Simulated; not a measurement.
# CuGePSe, space group R3m: a dry run that shows the plan

Program: the Python package of the program (0.2.0).

At the Python prompt:
```pycon
>>> import dft
>>> CUTOFF = 450
>>> TOLERANCE = 1e-08
>>> OCCUPATIONS = "fixed"
>>> XC = "pbesol"
>>> cugepse = (
...     dft.Lattice.from_parameters(3.907616, 3.907616, 19.104532, alpha=90, beta=90, gamma=120)
...     .space_group(160)
...     .atom("Cu", (2 / 3, 1 / 3, 0.331493))
...     .atom("Ge", (1 / 3, 2 / 3, 0.164674))
...     .atom("P", (2 / 3, 1 / 3, 0.214504))
...     .atom("Se", (1 / 3, 2 / 3, 0.039328))
...     .primitive()
... )
>>> cugepse.resolved().sites[-1]
Site(symbol='Se', position=(0.3726613333333333, 0.3726613333333333, 0.3726613333333334), moment=None, axis=None, held=None, saved=None)
>>> model = (
...     cugepse.calculation()
...     .kpoints(5)
...     .basis(CUTOFF)
...     .scf(tolerance=TOLERANCE)
...     .occupations(OCCUPATIONS)
...     .functional(XC)
... )
>>> session = model.session()
>>> print("features:", ", ".join(session.active_features))
features: AnyPaw, Paw, PbeFamilyXc, GeneratedGeometry, StepOccupations
>>> print("SCF threshold (eV):", session.dr2_threshold)
SCF threshold (eV): 1e-08
>>> planned = session.plan(dry_run=True)
>>> told = planned.describe()
>>> for name in ("ecut_ev", "ecutrho_ev", "n_bands", "nominal_top_band", "n_pw_range", "fft_dense", "fft_smooth", "n_sym_ops", "cell_volume_ang3"):
...     print(f"{name:18s} {told[name]}")
...
ecut_ev            450.0
ecutrho_ev         1800.0
n_bands            33
nominal_top_band   27
n_pw_range         [1812, 1853]
fft_dense          [30, 30, 48]
fft_smooth         [27, 27, 48]
n_sym_ops          6
cell_volume_ang3   84.2111384598729
>>> print("irreducible k-points and weights")
irreducible k-points and weights
>>> for k, weight in zip(told.kpoints_frac, told.kweights):
...     print(f"  {k[0]:8.4f} {k[1]:8.4f} {k[2]:8.4f}  {weight:.5f}")
...
    0.0000   0.0000   0.0000  0.00800
    0.0000   0.0000   0.2000  0.04800
    0.0000   0.0000   0.4000  0.04800
    0.0000   0.2000   0.2000  0.04800
    0.0000   0.2000   0.4000  0.09600
    0.0000   0.2000  -0.4000  0.09600
    0.0000   0.2000  -0.2000  0.04800
    0.0000   0.4000   0.4000  0.04800
    0.0000   0.4000  -0.4000  0.04800
    0.2000   0.2000   0.2000  0.01600
    0.2000   0.2000   0.4000  0.04800
    0.2000   0.2000  -0.4000  0.04800
    0.2000   0.2000  -0.2000  0.04800
    0.2000   0.4000   0.4000  0.04800
    0.2000   0.4000  -0.4000  0.09600
    0.2000   0.4000  -0.2000  0.09600
    0.2000  -0.4000  -0.4000  0.04800
    0.4000   0.4000   0.4000  0.01600
    0.4000   0.4000  -0.4000  0.04800
```

The structure comes from a database and needn't be a stable phase.

The run behind this (4 atoms in its input) took 0.9 s of wall time on one thread of Intel Xeon Platinum 8488C (Sapphire Rapids). The host was shared, and the program was a development build.
